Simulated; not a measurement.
# Charge transition levels of the As on the N site in BN, term by term

The calculation used an electronic-structure code, DFT PBE+D3(BJ), scalar-relativistic, plane waves, PAW. Settings: 420 eV cutoff, 3×3×3 k-mesh, Gaussian smearing of 0.01 eV, collinear spin in charge +1, -1 alone.

Host crystal, relaxed:

```cif
data_structure
_symmetry_space_group_name_H-M 'P 1'
_symmetry_Int_Tables_number 1
_cell_length_a 3.5986
_cell_length_b 3.5986
_cell_length_c 3.5986
_cell_angle_alpha 40.756
_cell_angle_beta 40.756
_cell_angle_gamma 40.756
_cell_volume 17.92
loop_
_atom_site_label
_atom_site_type_symbol
_atom_site_fract_x
_atom_site_fract_y
_atom_site_fract_z
_atom_site_occupancy
B1 B 0.99970 0.99970 0.99970 1
N1 N 0.33274 0.33274 0.33274 1
```

The As on the N site was set at (0.333, 0.333, 0.333) of the host cell, in a supercell of 48 sites (430 Å³), relaxed at fixed cell in each charge q. In charges +1, 0, -1 some atom moved by up to 1.2 Å, so the relaxed defect can differ in kind from the start: near the site, 3 B at 1.45 Å became 3 B at 1.92 Å, 1 B at 2.37 Å (charge +1); 2 B at 1.91 Å, 1 B at 1.92 Å, 1 B at 2.49 Å, 2 N at 2.83 Å (charge 0); 2 B at 1.93 Å, 1 B at 1.94 Å, 1 B at 2.19 Å (charge -1). The host's Kohn–Sham gap is 4.16 eV and its static dielectric constant 5.4 (mean). For each charge: the supercell's free energy over the neutral one with q electrons exchanged at the valence band top, F(q) − F(0) + qE_v; the image-charge term; and the term that aligns the potential far from the defect with the host's.

```
 q F(q) − F(0) + qE_v (eV) image charge (eV) alignment (eV)
+1                   -0.948              0.534           0.354
 0                    0.000              0.000           0.000
-1                    4.225              0.534          -0.624
```

Q: Add the terms and find the levels between neighbouring charges, ε(q/q′) = [A(q′) − A(q)]/(q − q′), with and without the two corrections.

A: A(q): -0.060 eV for +1, 0.000 eV for 0, 4.135 eV for -1.
```
 level corrected (eV over E_v) uncorrected (eV)
(+1/0)                     0.06              0.95
(0/-1)                     4.13              4.22
```

As a check, a point charge in a simple cubic cell of this volume has q²αe²/(2εL) = 0.498 q² eV (e² = 14.40 eV Å, α = 2.837, L = 7.55 Å); the shape of the real cell and the anisotropy of ε can change it somewhat. The term grows as q², so it pushes donor levels down and acceptor levels up.

Q: Which of these charges is lowest with the Fermi level at the valence band top, at mid-gap and at the conduction band bottom?

A: The line A(q) + qE_F that lies lowest gives the charge: +1 at E_F = 0.00 eV, 0 at E_F = 2.08 eV, -1 at E_F = 4.16 eV. In charge -1 the cell has partly filled levels, from a carrier spread over the host's bands, a defect level that the small cell broadens into a band, or a degenerate defect level that the symmetric start can't split, so the levels beside it are doubtful. Charges beyond those computed could lie lower near the band edges.

Q: The neutral defect forms at 6.56 eV with atoms taken from and returned to the elements. What are the formation energies at those three Fermi levels, and what share of sites would hold the defect at 1200 K with E_F at mid-gap, if the host still stood at that temperature?

A: E_f = E_f(0) + A(q) + qE_F = 6.50, 6.56, 6.53 eV. In the dilute limit the share is exp(−E_f/k_BT) = exp(−6.561/0.1034) = 2.8×10⁻²⁸, leaving out degeneracy and vibrational entropy. Both elements stand at their elemental potentials, a limit that the host or competing compounds often put out of reach. The small cell and the narrow Kohn–Sham gap leave errors of tenths of an eV or more, which change the share by orders of magnitude.

Wall times, where recorded: PBE+D3(BJ) single point (48 atoms), 27 s on 4 threads of Arm Neoverse V2; PBE+D3(BJ) cell relaxation (2 atoms), 92 s on one thread of Intel Xeon Platinum 8259CL (Skylake/Cascade Lake); PBE+D3(BJ) relaxation (3 runs, 48 atoms), 5.8 to 12 min each on 4 threads of Arm Neoverse V1. Launch command of the longest: `dft run input.yaml --threads 4 --pin off --max-ram 8192MiB --backend cpu --events-out ev --progress --plain --runs-dir out`. The times give a sense of scale, and aren't a controlled comparison. The machines were shared with other jobs. The program was a development build.
